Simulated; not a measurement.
## A point defect in BeSe

The calculation used DFT PBEsol, scalar-relativistic, plane waves, PAW. Settings: 420 eV cutoff, 2×2×2 k-mesh, shifted by half a step, Gaussian smearing of 0.01 eV, collinear spin in charge 0 alone.

Host crystal, relaxed:

```
Be Se
1.0
     0.00000    2.56436    2.56436
     2.56436    0.00000    2.56436
     2.56436    2.56436    0.00000
Be Se
1 1
Direct
  0.00000 0.00000 0.00000
  0.25000 0.25000 0.25000
```

Supercell of 32 atoms, rows in host cell vectors: -1 -1 -1; 3 -1 -1; -1 -1 3. Atoms relax at the host's cell, keeping the symmetry that the supercell leaves at the site. The cell is small, so energies carry finite-size errors of tenths of an eV. The host's Kohn–Sham gap is 2.47 eV. Atoms are taken from and returned to the elements' standard states. Charged cells are corrected for image charges with the computed static dielectric tensor (mean 7.7) and aligned with the host's potential at far atoms (alignment terms reach 0.09 eV; the program doubts the alignment in some charges, where it is up to 0.09 eV). No band-filling term is added, and the Fermi level counts from the host's valence band top.

The defect is an interstitial at (0.500, 0.500, 0.500) of the host cell.

```tsv
charge	E_f at the valence band top (eV)	over the neutral state (eV)	moment (μB)	largest move (Å)	atoms near the site
+1	-0.96	-2.47	0.00	0.09	4 Se at 2.29 Å, 6 Be at 2.62 Å
0	1.51	0.00	0.50	0.09	4 Se at 2.30 Å, 6 Be at 2.62 Å
```

Among the charges computed the stable one is +1 at the valence band top and stays so across the gap. In charge 0 the extra carrier would gain by moving to a band edge of the host, so it isn't bound in the gap. In charge 0 the cell has partly filled bands: a level of the defect may be part filled, the carrier may sit in the host's bands, or levels may cross between the k points, so transitions that involve it are doubtful. Other sites of the defect weren't tried. Fractional moments come from partly filled bands of the small cell.

(1) Which element is it? Judge by the nearest distance in charge 0 and covalent radii.
A. Li
B. Mo
C. Hf
D. Rb
E. In

Results:

(1) A. The nearest neighbour is Se at 2.30 Å, and the summed covalent radii with Se are 2.95 Å for Hf, 2.62 Å for In, 2.48 Å for Li, 2.74 Å for Mo, 3.40 Å for Rb, so Li fits best. Bonds can miss such sums by a tenth of an ångström or more.

Cost: 6 of the runs behind this took 2.1 to 93 s of wall time each (median 8.4 s), on 1 to 4 threads of Arm Neoverse V1 (where recorded). Among them: PBEsol single point (32 atoms), 10 s on 4 threads; PBEsol relaxation (2 runs, 33 atoms), 22 to 93 s each on 4 threads. Launch command of the longest: `dft run input.yaml --threads 4 --pin off --max-ram 6144MiB --backend cpu --events-out ev --progress --plain --runs-dir out`. The times give a sense of scale, and aren't a controlled comparison. Some machines were shared with other jobs. The program was a development build.
